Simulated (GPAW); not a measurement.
# GaP (F-43m) in GPAW: settings compared

The runs below take GaP through relaxation of cell and atoms, with PBE, LDA, PBEsol, RPBE.

Program: GPAW 26.7.0. These are calculated values, not measurements. Logs are shortened: lines on timing, memory, paths and dates and some standing lists are left out, and cuts for length are marked. The log counts tension as positive stress, the text compression.

### 1 Starting point

It takes space group F-43m (No. 216, cubic). Conventional cell: a = 5.451 Å, b = 5.451 Å, c = 5.451 Å, α = 90.00°, β = 90.00°, γ = 90.00°. Ga (site symmetry -43m) is surrounded by 4 P at 2.36 Å. P (site symmetry -43m) is surrounded by 4 Ga at 2.36 Å.

### 2 Relaxation of cell and atoms, PBE

Input file run.py:

```python
from ase.filters import FrechetCellFilter
from ase.io import read, write
from ase.optimize import LBFGS
from gpaw import GPAW, PW

atoms = read('GaP.xyz')

calc = GPAW(mode=PW(600),
            xc='PBE',
            kpts={'size': (8, 8, 8), 'gamma': True},
            occupations={'name': 'fermi-dirac', 'width': 0.05},
            nbands=11,
            convergence={'density': 1e-05, 'forces': 0.0001},
            maxiter=150,
            txt='gpaw.txt')
atoms.calc = calc
opt = LBFGS(FrechetCellFilter(atoms), trajectory='relax.traj', logfile='-')
done = opt.run(fmax=0.02, steps=100)
calc.write('gs.gpw')
write('result.traj', atoms)
print('Converged:', done)
print('Cell:', atoms.cell.cellpar().round(4))
print('Volume:', round(atoms.get_volume(), 4))
print(atoms.get_scaled_positions().round(5))
```

Input file GaP.xyz:

```xyz
2
Lattice="0.0000000000 2.7252500000 2.7252500000 2.7252500000 0.0000000000 2.7252500000 2.7252500000 2.7252500000 0.0000000000" Properties=species:S:1:pos:R:3 pbc="T T T"
Ga     0.0000000000      0.0000000000      0.0000000000
P      4.0878750000      4.0878750000      4.0878750000
```

Potentials or basis: GPAW PAW data sets (gpaw-data 1.2.1), pw.

Run with:

```console
> OMP_NUM_THREADS=1 python run.py
```

gpaw.txt:

```text
__  _  _
 | _ |_)|_||  |
 |__||  | ||/\| - 26.7.0

Input parameters:
  mode=PW(ecut=600.0),
  convergence={'density': 1e-05, 'forces': 0.0001},
  kpts=MonkhorstPack(size=(8, 8, 8), gamma=True),
  maxiter=150,
  nbands=11,
  occupations=Occupations(name='fermi-dirac', width=0.05),
  xc=XC(name='PBE')

Diagonalizing LCAO Hamiltonian
Converting LCAO to pw mode

                    P

       Ga

Atoms  # Å, Bohr magnetons
|   | symbol |        x |        y |        z |    initial magnetic moments |
|---|--------|----------|----------|----------|-----------------------------|
| 0 |     Ga | 0.000000 | 0.000000 | 0.000000 | ( 0.0000,  0.0000,  0.0000) |
| 1 |      P | 4.087875 | 4.087875 | 4.087875 | ( 0.0000,  0.0000,  0.0000) |

Unit cell  # Å
| periodic |        x |        y |        z |  lengths |    angles |
|----------|----------|----------|----------|----------|-----------|
|      yes | 0.000000 | 2.725250 | 2.725250 | 3.854086 | 60.000000 |
|      yes | 2.725250 | 0.000000 | 2.725250 | 3.854086 | 60.000000 |
|      yes | 2.725250 | 2.725250 | 0.000000 | 3.854086 | 60.000000 |

Number of symmetries: 24
Symmetry operations  # r_c * U_cc + t_c -> r_c
|    | kind |            matrix            |
|----|------|------------------------------|
|  0 |  E   |  1, 0, 0,  0, 1, 0,  0, 0, 1 |
|  1 |  σ   |  1, 0, 0,  0, 0, 1,  0, 1, 0 |
|  2 |  σ   |  1, 0,-1,  0, 1,-1,  0, 0,-1 |
|  3 |  C3  |  1, 0,-1,  0, 0,-1,  0, 1,-1 |
|  4 |  C3  |  1,-1, 0,  0,-1, 1,  0,-1, 0 |
|  5 |  σ   |  1,-1, 0,  0,-1, 0,  0,-1, 1 |
|  6 |  σ   |  0, 1, 0,  1, 0, 0,  0, 0, 1 |
|  7 |  C3  |  0, 1, 0,  0, 0, 1,  1, 0, 0 |
|  8 |  C2  |  0, 1,-1,  1, 0,-1,  0, 0,-1 |
[... 195 lines left out ...]
Gap: 1.668 eV
Transition (v -> c):
  (s=0, k=0, n=3, [0.00, 0.00, 0.00]) -> (s=0, k=24, n=4, [0.50, 0.50, 0.00])
Direct/indirect transitions are different
Direct gap: 1.895 eV
Transition at: (s=0, k=0, n=3, [0.00, 0.00, 0.00])

Stress tensor  # eV/Ang^3
|         x |         y |         z |
|-----------|-----------|-----------|
| -0.028378 |  0.000000 | -0.000000 |
|  0.000000 | -0.028378 | -0.000000 |
| -0.000000 | -0.000000 | -0.028378 |

Forces  # eV/Ang
|        x |        y |        z |
|----------|----------|----------|
|  0.00000 |  0.00000 | -0.00000 |  # Ga   0
| -0.00000 | -0.00000 |  0.00000 |  # P    1

Interpolating wave functions to new cell

                    P

       Ga

Atoms  # Å, Bohr magnetons
|   | symbol |         x |        y |         z |    initial magnetic moments |
|---|--------|-----------|----------|-----------|-----------------------------|
| 0 |     Ga | -0.000000 | 0.000000 | -0.000000 | ( 0.0000,  0.0000,  0.0000) |
| 1 |      P |  4.104681 | 4.104681 |  4.104681 | ( 0.0000,  0.0000,  0.0000) |
[... 251 lines left out ...]
|      yes |  2.769761 | 0.000000 |  2.769761 | 3.917033 | 60.000000 |
|      yes |  2.769761 | 2.769761 | -0.000000 | 3.917033 | 60.000000 |

Number of symmetries: 24
Symmetry operations  # r_c * U_cc + t_c -> r_c
|    | kind |            matrix            |
|----|------|------------------------------|
|  0 |  E   |  1, 0, 0,  0, 1, 0,  0, 0, 1 |
|  1 |  σ   |  1, 0, 0,  0, 0, 1,  0, 1, 0 |
|  2 |  σ   |  1, 0,-1,  0, 1,-1,  0, 0,-1 |
|  3 |  C3  |  1, 0,-1,  0, 0,-1,  0, 1,-1 |
|  4 |  C3  |  1,-1, 0,  0,-1, 1,  0,-1, 0 |
|  5 |  σ   |  1,-1, 0,  0,-1, 0,  0,-1, 1 |
|  6 |  σ   |  0, 1, 0,  1, 0, 0,  0, 0, 1 |
|  7 |  C3  |  0, 1, 0,  0, 0, 1,  1, 0, 0 |
|  8 |  C2  |  0, 1,-1,  1, 0,-1,  0, 0,-1 |
[... 148 lines left out ...]
SCF iterations
|iter     | |      energy | eigst |  dens |force |
|---------|-|-------------|-------|-------|------|
|iter:   1| |   -9.086404 | -1.59 |       |      |
|iter:   2| |   -9.083712 | -4.16 | -1.53 |      |
|iter:   3| |   -9.067249 | -3.12 | -1.57 |      |
|iter:   4| |   -9.066453 | -4.35 | -2.31 |      |
|iter:   5| |   -9.066400c| -5.43 | -2.77 |      |
|iter:   6| |   -9.066399c| -6.10 | -3.24 |      |
|iter:   7| |   -9.066399c| -7.99c| -4.28 |      |
|iter:   8| |   -9.066399c| -8.06c| -4.72 |      |
|iter:   9| |   -9.066399c| -9.30c| -5.75c|      |
|iter:  10| |   -9.066399c|-10.14c| -6.27c|-16.05c|

Converged in 10 steps
Energy contributions relative to reference atoms: (reference = -62187.585188)

Energy contributions:
  Kinetic:          18.518009
  Coulomb:         -16.528624
  Zero:              0.013651
  External:          0.000000
  Xc:              -11.069435
  Entropy:          -0.000000
  Spinorbit:         0.000000
  ----------------------------
  Free energy:      -9.066399
  Extrapolated:     -9.066399
[... 19 lines left out ...]
Gap: 1.490 eV
Transition (v -> c):
  (s=0, k=0, n=3, [0.00, 0.00, 0.00]) -> (s=0, k=0, n=4, [0.00, 0.00, 0.00])
No difference between direct/indirect transitions

Stress tensor  # eV/Ang^3
|         x |         y |         z |
|-----------|-----------|-----------|
| -0.001218 |  0.000000 | -0.000000 |
|  0.000000 | -0.001218 |  0.000000 |
| -0.000000 |  0.000000 | -0.001218 |

Forces  # eV/Ang
|       x |       y |       z |
|---------|---------|---------|
| 0.00000 | 0.00000 | 0.00000 |  # Ga   0
| 0.00000 | 0.00000 | 0.00000 |  # P    1

Interpolating wave functions to new cell

                    P

       Ga

Atoms  # Å, Bohr magnetons
|   | symbol |         x |        y |        z |    initial magnetic moments |
|---|--------|-----------|----------|----------|-----------------------------|
| 0 |     Ga | -0.000000 | 0.000000 | 0.000000 | ( 0.0000,  0.0000,  0.0000) |
| 1 |      P |  4.157869 | 4.157869 | 4.157869 | ( 0.0000,  0.0000,  0.0000) |

Unit cell  # Å
| periodic |         x |         y |        z |  lengths |    angles |
|----------|-----------|-----------|----------|----------|-----------|
|      yes | -0.000000 |  2.771913 | 2.771913 | 3.920077 | 60.000000 |
|      yes |  2.771913 | -0.000000 | 2.771913 | 3.920077 | 60.000000 |
|      yes |  2.771913 |  2.771913 | 0.000000 | 3.920077 | 60.000000 |

Number of symmetries: 24
Symmetry operations  # r_c * U_cc + t_c -> r_c
|    | kind |            matrix            |
|----|------|------------------------------|
|  0 |  E   |  1, 0, 0,  0, 1, 0,  0, 0, 1 |
|  1 |  σ   |  1, 0, 0,  0, 0, 1,  0, 1, 0 |
|  2 |  σ   |  1, 0,-1,  0, 1,-1,  0, 0,-1 |
|  3 |  C3  |  1, 0,-1,  0, 0,-1,  0, 1,-1 |
|  4 |  C3  |  1,-1, 0,  0,-1, 1,  0,-1, 0 |
|  5 |  σ   |  1,-1, 0,  0,-1, 0,  0,-1, 1 |
|  6 |  σ   |  0, 1, 0,  1, 0, 0,  0, 0, 1 |
|  7 |  C3  |  0, 1, 0,  0, 0, 1,  1, 0, 0 |
|  8 |  C2  |  0, 1,-1,  1, 0,-1,  0, 0,-1 |
[... 193 lines left out ...]
Gap: 1.470 eV
Transition (v -> c):
  (s=0, k=0, n=3, [0.00, 0.00, 0.00]) -> (s=0, k=0, n=4, [0.00, 0.00, 0.00])
No difference between direct/indirect transitions

Stress tensor  # eV/Ang^3
|         x |         y |         z |
|-----------|-----------|-----------|
| -0.000061 |  0.000000 |  0.000000 |
|  0.000000 | -0.000061 |  0.000000 |
|  0.000000 |  0.000000 | -0.000061 |

Forces  # eV/Ang
|       x |        y |        z |
|---------|----------|----------|
| 0.00000 | -0.00000 | -0.00000 |  # Ga   0
| 0.00000 | -0.00000 |  0.00000 |  # P    1

# Writing to gs.gpw (mode='')
```

stdout:

```text
Step          Energy          fmax
LBFGS:    0       -9.037562        0.574386
LBFGS:    1       -9.049959        0.428926
LBFGS:    2       -9.066399        0.025878
LBFGS:    3       -9.066471        0.001299
Converged: True
Cell: [ 3.9201  3.9201  3.9201 60.     60.     60.    ]
Volume: 42.596
[[0.   0.   0.  ]
 [0.75 0.75 0.75]]
```

Run time: 37 s. Hardware: 1 thread of Arm Neoverse V1, shared host; peak memory 0.18 GiB.

Results:

```yaml
Free_energy: -9.0665 eV
Relaxed_volume: 21.30 Å³/atom
Relaxed_cell: a = 3.920 Å, b = 3.920 Å, c = 3.920 Å, α = 60.00°, β = 60.00°, γ = 60.00°
Space_group_after_relaxing_to_0.05_Å: F-43m (No. 216)
Energy_gained_by_relaxing: 14.5 meV/atom
Ionic_steps: 4
Pressure_after_relaxing: 0.0 GPa
Band_gap_on_the_k_mesh: 1.47 eV, direct
```

Step by step:
```tsv
step	energy change (eV)	largest force (eV/Å)	pressure (GPa)	volume (Å³)
1	0.0000	0.0000	4.55	40.48
2	-0.0124	0.0000	3.35	40.98
3	-0.0288	0.0000	0.20	42.50
4	-0.0289	0.0000	0.01	42.60
```

Final structure:
```cif
data_structure
_symmetry_space_group_name_H-M 'P 1'
_symmetry_Int_Tables_number 1
_cell_length_a 3.9201
_cell_length_b 3.9201
_cell_length_c 3.9201
_cell_angle_alpha 60.000
_cell_angle_beta 60.000
_cell_angle_gamma 60.000
_cell_volume 42.60
loop_
_atom_site_label
_atom_site_type_symbol
_atom_site_fract_x
_atom_site_fract_y
_atom_site_fract_z
_atom_site_occupancy
Ga1 Ga 0.00000 0.00000 0.00000 1
P1 P 0.75000 0.75000 0.75000 1
```

Caveat: the data sets keep Ga 3d, Li 1s and Be 1s frozen, and some such compounds lay over 1.5 % in volume off other programs; the real-space grid changes only in steps as the cell moves. A k mesh can miss the band edges.

### 3 Relaxation of cell and atoms, LDA

run.py, as its differences from that of step 2:

```diff
@@ -2,9 +2,9 @@
 from ase.io import read, write
-from ase.optimize import LBFGS
+from ase.optimize import BFGS
 from gpaw import GPAW, PW
 
-atoms = read('GaP.xyz')
+atoms = read('POSCAR')
 
 calc = GPAW(mode=PW(600),
-            xc='PBE',
+            xc='LDA',
             kpts={'size': (8, 8, 8), 'gamma': True},
@@ -16,4 +16,4 @@
 atoms.calc = calc
-opt = LBFGS(FrechetCellFilter(atoms), trajectory='relax.traj', logfile='-')
-done = opt.run(fmax=0.02, steps=100)
+opt = BFGS(FrechetCellFilter(atoms), trajectory='relax.traj', logfile='-')
+done = opt.run(fmax=0.05, steps=40)
 calc.write('gs.gpw')
```

Input file POSCAR:

```
GaP
1.0
    0.0000000000      2.7252500000      2.7252500000
    2.7252500000      0.0000000000      2.7252500000
    2.7252500000      2.7252500000      0.0000000000
Ga P
1 1
Direct
    0.0000000000      0.0000000000      0.0000000000
    0.7500000000      0.7500000000      0.7500000000
```

Potentials or basis: the program's PAW data sets (release 1.2.1) made for this functional, pw.

Run with:

```console
> OMP_NUM_THREADS=1 python run.py
```

gpaw.txt:

```text
__  _  _
 | _ |_)|_||  |
 |__||  | ||/\| - 26.7.0

Input parameters:
  mode=PW(ecut=600.0),
  convergence={'density': 1e-05, 'forces': 0.0001},
  kpts=MonkhorstPack(size=(8, 8, 8), gamma=True),
  maxiter=150,
  nbands=11,
  occupations=Occupations(name='fermi-dirac', width=0.05),
  xc=XC(name='LDA')

Diagonalizing LCAO Hamiltonian
Converting LCAO to pw mode

                    P

       Ga

Atoms  # Å, Bohr magnetons
|   | symbol |        x |        y |        z |    initial magnetic moments |
|---|--------|----------|----------|----------|-----------------------------|
| 0 |     Ga | 0.000000 | 0.000000 | 0.000000 | ( 0.0000,  0.0000,  0.0000) |
| 1 |      P | 4.087875 | 4.087875 | 4.087875 | ( 0.0000,  0.0000,  0.0000) |

Unit cell  # Å
| periodic |        x |        y |        z |  lengths |    angles |
|----------|----------|----------|----------|----------|-----------|
|      yes | 0.000000 | 2.725250 | 2.725250 | 3.854086 | 60.000000 |
|      yes | 2.725250 | 0.000000 | 2.725250 | 3.854086 | 60.000000 |
|      yes | 2.725250 | 2.725250 | 0.000000 | 3.854086 | 60.000000 |

Number of symmetries: 24
Symmetry operations  # r_c * U_cc + t_c -> r_c
|    | kind |            matrix            |
|----|------|------------------------------|
|  0 |  E   |  1, 0, 0,  0, 1, 0,  0, 0, 1 |
|  1 |  σ   |  1, 0, 0,  0, 0, 1,  0, 1, 0 |
|  2 |  σ   |  1, 0,-1,  0, 1,-1,  0, 0,-1 |
|  3 |  C3  |  1, 0,-1,  0, 0,-1,  0, 1,-1 |
|  4 |  C3  |  1,-1, 0,  0,-1, 1,  0,-1, 0 |
|  5 |  σ   |  1,-1, 0,  0,-1, 0,  0,-1, 1 |
|  6 |  σ   |  0, 1, 0,  1, 0, 0,  0, 0, 1 |
|  7 |  C3  |  0, 1, 0,  0, 0, 1,  1, 0, 0 |
|  8 |  C2  |  0, 1,-1,  1, 0,-1,  0, 0,-1 |
|  9 |  S4  |  0, 1,-1,  0, 0,-1,  1, 0,-1 |
| 10 |  C3  |  0, 0, 1,  1, 0, 0,  0, 1, 0 |
| 11 |  σ   |  0, 0, 1,  0, 1, 0,  1, 0, 0 |
| 12 |  S4  |  0, 0,-1,  1, 0,-1,  0, 1,-1 |
| 13 |  C3  |  0, 0,-1,  0, 1,-1,  1, 0,-1 |
[... 190 lines left out ...]
Gap: 1.513 eV
Transition (v -> c):
  (s=0, k=0, n=3, [0.00, 0.00, 0.00]) -> (s=0, k=24, n=4, [0.50, 0.50, 0.00])
Direct/indirect transitions are different
Direct gap: 1.687 eV
Transition at: (s=0, k=0, n=3, [0.00, 0.00, 0.00])

Stress tensor  # eV/Ang^3
|         x |         y |         z |
|-----------|-----------|-----------|
|  0.004776 | -0.000000 |  0.000000 |
| -0.000000 |  0.004776 | -0.000000 |
|  0.000000 | -0.000000 |  0.004776 |

Forces  # eV/Ang
|        x |        y |        z |
|----------|----------|----------|
|  0.00000 | -0.00000 | -0.00000 |  # Ga   0
| -0.00000 | -0.00000 | -0.00000 |  # P    1

Interpolating wave functions to new cell

                    P

       Ga

Atoms  # Å, Bohr magnetons
|   | symbol |        x |         y |         z |    initial magnetic moments |
|---|--------|----------|-----------|-----------|-----------------------------|
| 0 |     Ga | 0.000000 | -0.000000 | -0.000000 | ( 0.0000,  0.0000,  0.0000) |
| 1 |      P | 4.085053 |  4.085053 |  4.085053 | ( 0.0000,  0.0000,  0.0000) |

Unit cell  # Å
| periodic |         x |        y |         z |  lengths |    angles |
|----------|-----------|----------|-----------|----------|-----------|
|      yes | -0.000000 | 2.723369 |  2.723369 | 3.851425 | 60.000000 |
|      yes |  2.723369 | 0.000000 |  2.723369 | 3.851425 | 60.000000 |
|      yes |  2.723369 | 2.723369 | -0.000000 | 3.851425 | 60.000000 |

Number of symmetries: 24
Symmetry operations  # r_c * U_cc + t_c -> r_c
|    | kind |            matrix            |
|----|------|------------------------------|
|  0 |  E   |  1, 0, 0,  0, 1, 0,  0, 0, 1 |
|  1 |  σ   |  1, 0, 0,  0, 0, 1,  0, 1, 0 |
|  2 |  σ   |  1, 0,-1,  0, 1,-1,  0, 0,-1 |
|  3 |  C3  |  1, 0,-1,  0, 0,-1,  0, 1,-1 |
|  4 |  C3  |  1,-1, 0,  0,-1, 1,  0,-1, 0 |
|  5 |  σ   |  1,-1, 0,  0,-1, 0,  0,-1, 1 |
|  6 |  σ   |  0, 1, 0,  1, 0, 0,  0, 0, 1 |
|  7 |  C3  |  0, 1, 0,  0, 0, 1,  1, 0, 0 |
|  8 |  C2  |  0, 1,-1,  1, 0,-1,  0, 0,-1 |
|  9 |  S4  |  0, 1,-1,  0, 0,-1,  1, 0,-1 |
| 10 |  C3  |  0, 0, 1,  1, 0, 0,  0, 1, 0 |
| 11 |  σ   |  0, 0, 1,  0, 1, 0,  1, 0, 0 |
| 12 |  S4  |  0, 0,-1,  1, 0,-1,  0, 1,-1 |
| 13 |  C3  |  0, 0,-1,  0, 1,-1,  1, 0,-1 |
[... 188 lines left out ...]
Gap: 1.509 eV
Transition (v -> c):
  (s=0, k=0, n=3, [0.00, 0.00, 0.00]) -> (s=0, k=24, n=4, [0.50, 0.50, 0.00])
Direct/indirect transitions are different
Direct gap: 1.705 eV
Transition at: (s=0, k=0, n=3, [0.00, 0.00, 0.00])

Stress tensor  # eV/Ang^3
|         x |         y |        z |
|-----------|-----------|----------|
|  0.003623 | -0.000000 | 0.000000 |
| -0.000000 |  0.003623 | 0.000000 |
|  0.000000 |  0.000000 | 0.003623 |

Forces  # eV/Ang
|        x |        y |        z |
|----------|----------|----------|
|  0.00000 |  0.00000 | -0.00000 |  # Ga   0
| -0.00000 | -0.00000 | -0.00000 |  # P    1

Interpolating wave functions to new cell

                    P

       Ga

Atoms  # Å, Bohr magnetons
|   | symbol |        x |        y |         z |    initial magnetic moments |
|---|--------|----------|----------|-----------|-----------------------------|
| 0 |     Ga | 0.000000 | 0.000000 | -0.000000 | ( 0.0000,  0.0000,  0.0000) |
| 1 |      P | 4.076280 | 4.076280 |  4.076280 | ( 0.0000,  0.0000,  0.0000) |

Unit cell  # Å
| periodic |         x |         y |         z |  lengths |    angles |
|----------|-----------|-----------|-----------|----------|-----------|
|      yes | -0.000000 |  2.717520 |  2.717520 | 3.843153 | 60.000000 |
|      yes |  2.717520 | -0.000000 |  2.717520 | 3.843153 | 60.000000 |
|      yes |  2.717520 |  2.717520 | -0.000000 | 3.843153 | 60.000000 |

Number of symmetries: 24
Symmetry operations  # r_c * U_cc + t_c -> r_c
|    | kind |            matrix            |
|----|------|------------------------------|
|  0 |  E   |  1, 0, 0,  0, 1, 0,  0, 0, 1 |
|  1 |  σ   |  1, 0, 0,  0, 0, 1,  0, 1, 0 |
|  2 |  σ   |  1, 0,-1,  0, 1,-1,  0, 0,-1 |
|  3 |  C3  |  1, 0,-1,  0, 0,-1,  0, 1,-1 |
|  4 |  C3  |  1,-1, 0,  0,-1, 1,  0,-1, 0 |
|  5 |  σ   |  1,-1, 0,  0,-1, 0,  0,-1, 1 |
|  6 |  σ   |  0, 1, 0,  1, 0, 0,  0, 0, 1 |
|  7 |  C3  |  0, 1, 0,  0, 0, 1,  1, 0, 0 |
|  8 |  C2  |  0, 1,-1,  1, 0,-1,  0, 0,-1 |
|  9 |  S4  |  0, 1,-1,  0, 0,-1,  1, 0,-1 |
| 10 |  C3  |  0, 0, 1,  1, 0, 0,  0, 1, 0 |
| 11 |  σ   |  0, 0, 1,  0, 1, 0,  1, 0, 0 |
| 12 |  S4  |  0, 0,-1,  1, 0,-1,  0, 1,-1 |
| 13 |  C3  |  0, 0,-1,  0, 1,-1,  1, 0,-1 |
[... 188 lines left out ...]
Gap: 1.497 eV
Transition (v -> c):
  (s=0, k=0, n=3, [0.00, 0.00, 0.00]) -> (s=0, k=24, n=4, [0.50, 0.50, 0.00])
Direct/indirect transitions are different
Direct gap: 1.759 eV
Transition at: (s=0, k=0, n=3, [0.00, 0.00, 0.00])

Stress tensor  # eV/Ang^3
|         x |         y |         z |
|-----------|-----------|-----------|
| -0.000043 |  0.000000 | -0.000000 |
|  0.000000 | -0.000043 | -0.000000 |
| -0.000000 | -0.000000 | -0.000043 |

Forces  # eV/Ang
|       x |       y |        z |
|---------|---------|----------|
| 0.00000 | 0.00000 | -0.00000 |  # Ga   0
| 0.00000 | 0.00000 |  0.00000 |  # P    1

# Writing to gs.gpw (mode='')
```

Run time: 26 s. Hardware: 1 thread of Arm Neoverse V1, shared host; peak memory 0.16 GiB.

What came out:

* Free energy: -10.3627 eV
* Relaxed volume: 20.07 Å³/atom
* Relaxed cell: a = 3.843 Å, b = 3.843 Å, c = 3.843 Å, α = 60.00°, β = 60.00°, γ = 60.00°
* Space group after relaxing (to 0.05 Å): F-43m (No. 216)
* Energy gained by relaxing: 0.4 meV/atom
* Ionic steps: 3
* Pressure after relaxing: 0.0 GPa
* Band gap on the k mesh: 1.50 eV, indirect (least direct gap 1.76 eV)

Step by step:
```csv
step,energy change (eV),largest force (eV/Å),pressure (GPa),volume (Å³)
1,0.0000,0.0000,-0.77,40.48
2,-0.0003,0.0000,-0.58,40.40
3,-0.0008,0.0000,0.01,40.14
```

Final structure:
```
CELL_PARAMETERS angstrom
0.00000 2.71752 2.71752
2.71752 0.00000 2.71752
2.71752 2.71752 0.00000
ATOMIC_POSITIONS crystal
Ga 0.00000 0.00000 0.00000
P 0.75000 0.75000 0.75000
```

Caveat: the data sets keep Ga 3d, Li 1s and Be 1s frozen, and some such compounds lay over 1.5 % in volume off other programs; the real-space grid changes only in steps as the cell moves.

(Part 1 of 2 ends here.)
